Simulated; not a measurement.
An 8-atom cell of LiAsSe2 from a published structure at its r2SCAN geometry, run in a PAW code at 3 levels of theory. Non-magnetic calculation; the starting structure is a published one, and the numbers are computed.

The PBE+SOC input:
```yaml
crystal:
  lattice:
    - [6.2450625477, -2.8072196356, 0.0265908699]
    - [6.2450625477, 2.8072196356, 0.0265908699]
    - [-2.1943256933, 0.0, 5.1720341935]
  atoms:
    - { symbol: Li, position: [0.2686674626, 0.7337543827, 0.0076393649] }
    - { symbol: Li, position: [0.7337543827, 0.2686674626, 0.5076393649] }
    - { symbol: As, position: [0.0023391711, 0.5693866082, 0.3359691593] }
    - { symbol: As, position: [0.5693866082, 0.0023391711, 0.8359691593] }
    - { symbol: Se, position: [0.9574588132, 0.5303342928, 0.7321524577] }
    - { symbol: Se, position: [0.5303342928, 0.9574588132, 0.2321524577] }
    - { symbol: Se, position: [0.2243067576, 0.7509125117, 0.4895290181] }
    - { symbol: Se, position: [0.7509125117, 0.2243067576, 0.9895290181] }
kpoints:
  mp_grid: { grid: [6, 6, 6] }
  band_path:
    path:
      - [0.0, 0.0, 0.0]
      - [-0.3093929077, 0.3093929077, 0.0]
      - [0.3093929077, 0.6906070923, 0.0]
      - [0.5, 0.5, 0.0]
      - [0.5, 0.5, -0.5]
      - [0.2583405177, 0.7416594823, -0.5]
      - [-0.2583405177, 0.2583405177, -0.5]
      - [0.0, 0.0, -0.5]
      - [0.0, 0.5, -0.5]
      - [-0.083333, 0.463542, -0.375]
      - [0.265625, -0.265625, 0.0]
      - [0.1666666667, -0.3333333333, 0.0]
    npoints: 1
hamiltonian:
  xc: pbe
scf:
  occupations: { method: fermi_dirac, width: 0.02 }
  n_extra_bands: 12
magnetization:
  noncollinear: true
  spin_orbit: true
output:
  forces: true
  stress: true
  eigenvalues: true
  write_density: true
  write_potential: true
  elf: true
  volumetric_format: npy
```

Main results, then, where recorded, the levels near the gap in eV from the Fermi energy (columns number the bands from 0), one row a point of the path (Γ, C, C₂, Y₂, M₂, D, D₂, A, L₂, (-0.083, 0.464, -3/8), Γ–C (0.86), (1/6, -1/3, 0)):
```
Crystal: 8 atoms, lattice volume = 181.672 Å³
Symmetry: 2 space group operations + 2 with time reversal
Magnetic group: BNS 9.38 (UNI 45)
```
```
Basis set: ecut = 420 eV, 3545 PW (Γ)
Bands: 112, of which v1, the nominal top of the filled ones, is band 100 counted from 1 (99 counted from 0)
k-points: 68 of 216 (time reversal used)
Free energy (F): -32003.363067 eV
Fermi energy:    6.811753 eV
--- Forces (eV/Å), atoms counted from 1 ---
  atom   1  Li    -0.00508    -0.00576      0.00083
  atom   2  Li    -0.00508      0.00576      0.00083
  atom   3  As    -0.13526    -0.19496    -0.24588
  atom   4  As    -0.13526      0.19496    -0.24588
  atom   5  Se    -0.17604    -0.23118      0.14399
  atom   6  Se    -0.17604      0.23118      0.14399
  atom   7  Se      0.31638    -0.01335      0.10106
  atom   8  Se      0.31638      0.01335      0.10106
--- Stress (GPa, compression-positive) ---
        1.683907       0.000000       0.026624
        0.000000       0.902924       0.000000
        0.026624       0.000000       0.910118
  P = ⅓ Tr σ = 1.1656 GPa (11.656 kbar)
```

The PBE+SOC gap is indirect, 0.72 eV (k = (-0.083, 0.464, -3/8) to Γ–C (0.86 of the way from Γ)), below the direct gap of 0.85 eV at Γ–C (0.86 of the way from Γ).

**Question.** In the first input these blocks are replaced (the band path and keys that only write files left aside):
```yaml
hamiltonian:
  xc: r2scan
scf:
  occupations: { method: fixed }
  n_extra_bands: 6
```
(magnetization left out)
What comes out?

**Answer.**
```
Basis set: ecut = 500 eV, 4625 PW (Γ)
Bands: 56, of which v1, the nominal top of the filled ones, is band 50 counted from 1 (49 counted from 0)
k-points: 68 of 216 (time reversal used)
Free energy (F): -32057.044401 eV
Fermi energy:    6.171104 eV
--- Forces (eV/Å), atoms counted from 1 ---
  atom   1  Li    -0.00049    -0.00013      0.00045
  atom   2  Li    -0.00049      0.00013      0.00045
  atom   3  As      0.00063    -0.00076      0.00218
  atom   4  As      0.00063      0.00076      0.00218
  atom   5  Se      0.00023    -0.00067    -0.00033
  atom   6  Se      0.00023      0.00067    -0.00033
  atom   7  Se    -0.00035      0.00021    -0.00231
  atom   8  Se    -0.00035    -0.00021    -0.00231
--- Stress (GPa, compression-positive) ---
       -0.005812       0.000000      -0.003783
        0.000000      -0.001099       0.000000
       -0.003783       0.000000      -0.001991
  P = ⅓ Tr σ = -0.0030 GPa (-0.030 kbar)
```
```tsv
band_45	band_46	band_47	band_48	band_49	band_50	band_51	band_52
-1.878	-1.505	-1.035	-0.320	-0.191	2.575	2.984	3.869
-1.561	-1.382	-0.976	-0.615	-0.273	1.247	2.883	3.370
-1.561	-1.382	-0.976	-0.615	-0.273	1.247	2.883	3.370
-2.105	-1.635	-1.502	-0.638	-0.560	2.889	3.023	3.412
-1.730	-1.253	-1.253	-0.585	-0.585	2.021	2.021	3.650
-1.494	-0.918	-0.918	-0.138	-0.138	1.626	1.626	2.027
-1.494	-0.918	-0.918	-0.138	-0.138	1.626	1.626	2.027
-1.581	-1.150	-1.150	-0.764	-0.764	2.017	2.017	3.814
-1.141	-0.866	-0.626	-0.230	0.000	1.425	1.544	1.919
-1.227	-0.947	-0.713	-0.256	0.040	1.392	1.543	2.219
-1.517	-1.319	-0.849	-0.575	-0.099	0.949	2.679	3.104
-1.445	-1.259	-0.932	-0.574	-0.104	0.977	2.742	3.137
```
With r2SCAN the valence top lies at k = (-0.083, 0.464, -3/8) and the conduction bottom at Γ–C (0.86 of the way from Γ), 0.91 eV higher; the smallest vertical gap, at Γ–C (0.86 of the way from Γ), is 1.05 eV. The mean stress is close to zero (0.00 GPa).

**Question.** Another run on the same cell gave
```
Basis set: ecut = 420 eV, 3545 PW (Γ)
Bands: 56, of which v1, the nominal top of the filled ones, is band 50 counted from 1 (49 counted from 0)
k-points: 24 of 64 (time reversal used)
hybrid outer 1: dexx = +2.995e-2 eV, tail = 4.00e-4 eV
hybrid outer 2: dexx = +4.414e-6 eV, tail = 1.59e-7 eV, Δε = 2.01e-3 eV, ΔF = 6.81e-3 eV/Å
hybrid outer 3: dexx = +9.653e-10 eV, tail = 8.57e-10 eV, Δε = 8.47e-5 eV, ΔF = 3.45e-4 eV/Å
Free energy (F): -32010.818767 eV
Fermi energy:    5.964373 eV
--- Forces (eV/Å), atoms counted from 1 ---
  atom   1  Li    -0.00646    -0.00357      0.00164
  atom   2  Li    -0.00646      0.00357      0.00164
  atom   3  As    -0.02488      0.19434      0.04112
  atom   4  As    -0.02488    -0.19434      0.04112
  atom   5  Se      0.09250      0.19752    -0.02943
  atom   6  Se      0.09250    -0.19752    -0.02943
  atom   7  Se    -0.06116      0.01669    -0.01333
  atom   8  Se    -0.06116    -0.01669    -0.01333
--- Stress (GPa, compression-positive) ---
       -0.475222       0.000000       0.246114
        0.000000      -0.691775       0.000000
        0.246114       0.000000      -0.621781
  P = ⅓ Tr σ = -0.5963 GPa (-5.963 kbar)
```
```tsv
band_45	band_46	band_47	band_48	band_49	band_50	band_51	band_52
-2.091	-1.616	-1.162	-0.409	-0.266	3.049	3.441	4.488
-1.736	-1.553	-1.072	-0.710	-0.279	1.636	3.322	3.871
-1.736	-1.553	-1.072	-0.710	-0.279	1.636	3.322	3.871
-2.339	-1.848	-1.645	-0.759	-0.673	3.364	3.431	3.816
-1.880	-1.400	-1.400	-0.669	-0.669	2.438	2.438	4.151
-1.652	-0.996	-0.996	-0.171	-0.171	2.000	2.000	2.448
-1.652	-0.996	-0.996	-0.171	-0.171	2.000	2.000	2.448
-1.752	-1.269	-1.269	-0.862	-0.862	2.438	2.438	4.339
-1.198	-0.936	-0.741	-0.277	0.000	1.768	1.931	2.329
-1.299	-1.017	-0.837	-0.316	0.037	1.746	1.933	2.644
-1.704	-1.476	-0.928	-0.679	-0.075	1.311	3.123	3.578
-1.621	-1.412	-1.025	-0.670	-0.081	1.337	3.205	3.600
```
Which level of theory and mesh gave it?

**Answer.** It is HSE06, judged by the exchange loop and the size of the gap (a near hybrid could fit too), on 4×4×4; the blocks that differ from the first input, but for the band path:
```yaml
kpoints:
  mp_grid: { grid: [4, 4, 4] }
hamiltonian:
  xc: hse06
scf:
  occupations: { method: fixed }
  n_extra_bands: 6
```
(magnetization left out)
HSE06 gives an indirect gap of 1.27 eV, from k = (-0.083, 0.464, -3/8) to Γ–C (0.86 of the way from Γ); the least direct gap is 1.39 eV at Γ–C (0.86 of the way from Γ). With the atoms held, the mean pressure is -0.6 GPa (compression positive). (The program warns that its thresholds are loose for a hybrid's stress.)

Small level splittings and stresses of the hybrids carry the error of their coarser meshes.

Totals of different functionals, or with and without spin-orbit coupling, can't be compared.

Only the levels marked +SOC include spin-orbit coupling.

The meshes of the hybrids are coarse, so their gaps aren't converged to the digits shown.

Wall time of the runs with 8 atoms in the input, where recorded: PBE band structure, 42 s; r2SCAN single point, 58 s; PBE relaxation, 3.1 min; r2SCAN relaxation, 4.9 min. They ran on 2 threads (processor not recorded). Launch command: `dft run input.yaml --threads 2 --pin off --max-ram 18432MiB --backend cpu --events-out ev --progress --plain --runs-dir out`. Each time covers all that its run computed. The program was a development build.
